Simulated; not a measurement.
MnAu:

```
Au Mn
1.0
     3.18872    0.00000    0.00000
     0.00000    3.18872    0.00000
     0.00000    0.00000    3.30986
Au Mn
1 1
Direct
  0.00000 0.00000 0.00000
  0.50000 0.50000 0.50000
```

The cell comes from a database or a generator and needn't be the stable form of this composition.

| Item | Value |
| --- | --- |
| Program | unnamed code |
| Task | relaxation of cell and atoms |
| Functional | HSE06 |
| Potentials or basis | built-in PAW |
| Cutoff | 420 eV (not typed: the program's choice for these potentials) |
| k mesh | 4 × 4 × 4 |
| Occupations | fermi-dirac, width 0.05 eV |
| Spin | collinear spin, ferromagnetic start |
| Starting moments | [0.0, 4.0] μB |

At the start: volume 16.83 Å³/atom.

Where does the relaxation end?

It ends after 5 steps and the volume is 17.00 Å³/atom (+1.0 %); space group Pm-3m (No. 221, to 0.05 Å); moment 4.53 μB per cell.

The path:
```
step  energy change (eV)  largest force (eV/Å)  volume (Å³)
   1              0.0000                0.0000        33.65
   2             -0.0048                0.0000        34.36
   3             -0.0115                0.0000        34.03
   4             -0.0115                0.0000        34.00
   5             -0.0118                0.0000        34.00
```

Final structure:
```
CELL_PARAMETERS angstrom
3.23984 0.00000 0.00000
0.00000 3.23984 0.00000
0.00000 0.00000 3.23898
ATOMIC_POSITIONS crystal
Au 0.00000 0.00000 0.00000
Mn 0.50000 0.50000 0.50000
```

Caveat: the k mesh is coarse (spacing up to 0.49 Å⁻¹), so the values aren't converged, least of all with exact exchange; the magnetic or orbital state may not be the lowest; the plane-wave basis is chosen anew once the cell has moved, so the energies of steps on either side of that aren't comparable; the PAW data sets come from PBE, with cores solved anew for the run's functional, which leaves a small shift of forces and pressure.

Run time: the HSE06 cell relaxation behind this (2 atoms in its input) took 4.3 min (wall time) on one NVIDIA H100 GPU, with 2 threads of AMD EPYC 7R13 (Zen 3). The host was shared, so the time is rough. The program was a development build.
